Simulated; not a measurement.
A sound run on MnCl2 (R-3m), volume scaled by 0.76 (DFT, PBEsol, PAW with the program's default frozen-core files, scalar-relativistic):

```yaml
crystal:
  lattice:
    - [1.6818859114, 0.9710372837, 5.3142606026]
    - [-1.6818859114, 0.9710372837, 5.3142606026]
    - [0.0, -1.9420745674, 5.3142606026]
  atoms:
    - { symbol: Mn, position: [0.0, 0.0, 0.0], spin: 4.0 }
    - { symbol: Cl, position: [0.25, 0.25, 0.25] }
    - { symbol: Cl, position: [0.75, 0.75, 0.75] }
magnetization:
  spin_polarized: true
kpoints:
  mp_grid: { grid: [9, 9, 9] }
scf:
  occupations: { method: fermi_dirac, width: 0.08 }
  lower_state_search: "off"
hamiltonian:
  xc: pbesol
  pseudopotentials: { kind: paw }
output:
  forces: true
  stress: true
  eigenvalues: true
  populations: true
```

It converged in 12 iterations. Site moments (μB): Mn1 4.09, Cl2 0.17, Cl3 0.17. Cell moment 4.96 μB. Pressure 17.68 GPa.

A copy of this input with one fault was run (output keys and an iteration cap apart), and the program printed:

```
Error: invalid value for `scf.convergence.dr2_threshold`: must be finite and > 0; got 0 eV
```

Task: What kind of fault is it?

Result: It is a threshold that can't be met:
```diff
+  convergence: { dr2_threshold: 0.0 }
+  max_iter: 60
```
